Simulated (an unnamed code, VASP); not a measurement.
# Two plane-wave programs on YN

INCAR

```
PREC     = Accurate       # precision mode
ENCUT    = 520            # plane-wave cutoff, eV
EDIFF    = 1E-6           # SCF threshold, eV
ISMEAR   = -1             # smearing method
SIGMA    = 0.08617333262145177 # smearing width, eV
LREAL    = False          # projectors in reciprocal space
LASPH    = True           # aspherical terms in the spheres
NELM     = 100            # most SCF steps
ALGO     = Normal         # electronic algorithm
ISIF     = 2              # what is computed and relaxed
LWAVE    = False          # write WAVECAR
LCHARG   = False          # write CHGCAR
GGA      = PE             # functional
NBANDS   = 15             # bands
```

KPOINTS

```
Automatic mesh
0
Gamma
  4 4 4
```

The input POSCAR:

```
YN
1.0
    0.0000000000      2.6479930000      2.6479930000
    2.6479930000      0.0000000000      2.6479930000
    2.6479930000      2.6479930000      0.0000000000
Y N
1 1
Direct
    0.0094411126      0.0094411126     -0.0094411126
    0.7500000000      0.7500000000      0.7500000000
```

Input for the unnamed code:

```yaml
crystal:
  lattice:
    - [0.0, 2.647993, 2.647993]
    - [2.647993, 0.0, 2.647993]
    - [2.647993, 2.647993, 0.0]
  atoms:
    - { symbol: "Y", position: [0.0094411126, 0.0094411126, -0.0094411126] }
    - { symbol: "N", position: [0.75, 0.75, 0.75] }
basis:
  ecutwfc: 420
kpoints:
  mp_grid: { grid: [4, 4, 4] }
hamiltonian:
  xc: pbe
scf:
  occupations: { method: fermi_dirac, width: "1000 K" }
  n_extra_bands: 12
output:
  forces: true
  stress: true
  eigenvalues: true
```

Alike in both runs: task single point; functional PBE; k mesh 4 × 4 × 4; no spin polarisation.

|  | VASP | unnamed code |
| --- | --- | --- |
| version | VASP 6.6.1 | unnamed code |
| potentials or method | VASP PAW PBE potentials, release 64 (Y_sv, N) | scalar-relativistic, plane waves, PAW |
| plane-wave cutoff (eV) | 520 | 420 |
| occupations | fermi-dirac, width 0.0861733 eV | fermi-dirac |
| valence electrons in the cell | 16 | 16 |

```csv
,VASP,unnamed code,unnamed code less VASP
gap on the k mesh at the Fermi level (eV),2.02,2.03,+0.014
least direct gap on the mesh (eV),2.20,2.21,+0.004
pressure (GPa),-1.3,-1.1,+0.16
largest component of the traceless stress (GPa),1.22,1.22,0.000
rms of the force components (eV/Å),0.229,0.229,-0.0002
```

Atom by atom the forces differ by 0.000 eV/Å (rms over components).

Caveats: the k mesh is coarse (spacing up to 0.51 Å⁻¹), so the values aren't converged. As with any semilocal functional, this PBE gap is likely too small. A k mesh can miss the band edges.

How long it took:

|  | unnamed code | VASP |
| --- | --- | --- |
| wall time | 2.5 s | not given |
| run on | 1 thread | 1 core |
| processor | not recorded | Intel Xeon 6975P-C (Granite Rapids) |
| launch command | `dft run input.yaml --threads 1 --pin off --max-ram 1331MiB --backend cpu --events-out ev --progress --plain --runs-dir out` | `mpirun -np 1 vasp_std > vasp.out` |

Each run was timed once on a shared host, so it is rough. A time includes anything else that the run computed. The unnamed code was a development build.
